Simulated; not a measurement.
A run of the program is set up as follows.

File input.yaml:

```yaml
crystal:
  lattice:
    - [1.8870902652, 1.0895120726, 8.7046986292]
    - [-1.8870902652, 1.0895120726, 8.7046986292]
    - [0.0, -2.1790241452, 8.7046986292]
  atoms:
    - { symbol: Se, position: [0.57597467, 0.57597467, 0.57597467] }
    - { symbol: Se, position: [0.75767237, 0.75767237, 0.75767237] }
    - { symbol: Ga, position: [0.95353952, 0.95353952, 0.95353952] }
    - { symbol: Ga, position: [0.04681344, 0.04681344, 0.04681344] }
hamiltonian:
  xc: { exchange: pbe, correlation: pbe, exx: { coeff: 0.2, omega: 0.2 } }
  pseudopotentials: { kind: paw }
kpoints:
  mp_grid: { grid: [4, 4, 4] }
scf:
  occupations: { method: fermi_dirac, width: 0.05 }
output:
  forces: true
  stress: true
  eigenvalues: true
```

Potentials or basis: built-in PAW.

Run with:

```console
$ dft run input.yaml --threads 2 --pin off --max-ram 5632MiB --backend cpu --events-out ev --progress --plain --runs-dir out
```

(1) Predict the band gap on the k mesh.

(2) What does it give for the pressure?

Answers

(1) 2.06 eV, direct.

(2) 0.9 GPa.

Caveat: the k mesh is coarse (spacing up to 0.48 Å⁻¹), so the values aren't converged, least of all with exact exchange; the PAW data sets come from PBE, with cores solved anew for the run's functional, which leaves a small shift of forces and pressure; the thresholds are loose for stress.

Run time: a run of the calculation behind this (4 atoms in its input) took 96 s on 2 threads of Intel Xeon at 2.7 GHz, with a peak memory of 1.9 GiB. The host was shared with other jobs. The program was a development build.
